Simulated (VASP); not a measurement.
Wanted: the native input for a VASP 6.6.1 run.

```yaml
Task: optical spectrum
Functional: PBE
Potentials_or_basis: VASP PAW PBE potentials, release 64 (Ba_sv, Fe, O)
Cutoff: 520 eV
k_mesh: 7 × 7 × 7
Occupations: gaussian, width 0.02 eV
Spin: collinear spin, ferromagnetic start
Starting_moments: "[0.0, 3.0, 0.0, 0.0, 0.0] μB"
Further_INCAR_settings: ALGO = Normal; EDIFF = 1e-06; NBANDS = 50
```

The structure of BaFeO3 lies in POSCAR:

```
BaFeO3
1.0
    4.0200000000      0.0000000000      0.0000000000
    0.0000000000      4.0200000000      0.0000000000
    0.0000000000      0.0000000000      4.0200000000
Ba Fe O
1 1 3
Direct
    0.0000000000      0.0000000000      0.0000000000
    0.5000000000      0.5000000000      0.5000000000
    0.5000000000      0.0000000000      0.5000000000
    0.0000000000      0.5000000000      0.5000000000
    0.5000000000      0.5000000000      0.0000000000
```

These files were run (other wordings do the same):

INCAR

```
SYSTEM = BaFeO3
ALGO = Normal
CSHIFT = 0.1
EDIFF = 1E-6
ENCUT = 520
GGA = PE
ISIF = 2
ISMEAR = 0
ISPIN = 2
LASPH = .TRUE.
LCHARG = .FALSE.
LMAXMIX = 4
LOPTICS = .TRUE.
LORBIT = 11
LREAL = .FALSE.
LWAVE = .FALSE.
MAGMOM = 0 3 0 0 0
NBANDS = 50
NEDOS = 2000
NELM = 120
PREC = Accurate
SIGMA = 0.02
```

KPOINTS

```
k-points
0
G
  7 7 7
  0 0 0
```

Potentials or basis: VASP PAW PBE potentials, release 64 (Ba_sv, Fe, O).

The run is started by

```sh
$ cat potpaw_PBE.64/Ba_sv/POTCAR potpaw_PBE.64/Fe/POTCAR potpaw_PBE.64/O/POTCAR > POTCAR
$ mpirun -np 1 vasp_std > vasp.out
```

Results of the run:

| Quantity | Value |
| --- | --- |
| Pressure | -4.2 GPa |
| Band gap on the k mesh | none (metal or under the smearing width) |
| Net moment | 3.88 μB per cell |
| Site moments | Ba +0.02; Fe +3.15; O +0.17 μB |
| Valence electrons inside the program's atomic spheres | Ba 7.96; Fe 6.79; O 4.94 |

Caveat: spectra need much finer meshes, so this one isn't converged; independent-particle spectra lack excitons; the intraband (Drude) part of a metal's response may be missing; a cell with one magnetic atom can't hold antiferromagnetic order, which such compounds often take; semilocal functionals often make such compounds metallic where correlation or magnetic order opens a gap, which also shifts bond lengths.

It took 68 s on 1 thread of Intel(R) Xeon(R) 6975P-C (Granite Rapids), with other jobs on the host, peak memory 0.35 GiB.
